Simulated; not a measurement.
TePb:

```
CELL_PARAMETERS angstrom
0.00000 3.23100 3.23100
3.23100 0.00000 3.23100
3.23100 3.23100 0.00000
ATOMIC_POSITIONS crystal
Pb 0.00000 0.00000 0.00000
Te 0.50000 0.50000 0.50000
```

* Program: an electronic-structure code
* Task: relaxation of cell and atoms
* Functional: exchange-only PBE
* Potentials or basis: built-in PAW
* Cutoff: 420 eV (not typed: the program's choice for these potentials)
* k mesh: 7 × 7 × 7
* Occupations: fermi-dirac, width 0.05 eV
* Spin: no spin polarisation

At the start: volume 33.73 Å³/atom.

Q: How do energy, volume and symmetry change on relaxing?

A: It ends after 6 steps and the volume is 43.30 Å³/atom (+28.4 %); space group Fm-3m (No. 225, to 0.05 Å).

Step by step:
```tsv
step	energy change (eV)	largest force (eV/Å)	volume (Å³)
1	0.0000	0.0000	67.46
2	-0.4048	0.0000	77.81
3	-0.4760	0.0000	83.66
4	-0.4835	0.0000	86.16
5	-0.4836	0.0000	86.59
6	-0.4862	0.0000	86.59
```

Final structure:
```
CELL_PARAMETERS angstrom
0.00000 3.51142 3.51142
3.51142 0.00000 3.51142
3.51142 3.51142 0.00000
ATOMIC_POSITIONS crystal
Pb 0.00000 0.00000 0.00000
Te 0.50000 0.50000 0.50000
```

Caveat: the volume moved by over 15 %; the plane-wave basis is chosen anew once the cell has moved, so the energies of steps on either side of that aren't comparable; the volume moved by +28 % from the deposited cell, more than functionals usually miss; the PAW data sets come from PBE, with cores solved anew for the run's functional, which leaves a small shift of forces and pressure.

The run behind this (2 atoms in its input) took 4.8 s of wall time on 2 threads of Arm Neoverse V1, with a peak memory of 0.37 GiB. Command: `dft run input.yaml --threads 2 --pin off --max-ram 5120MiB --backend cpu --events-out ev --progress --plain --runs-dir out`. The host was shared, and the program was a development build.
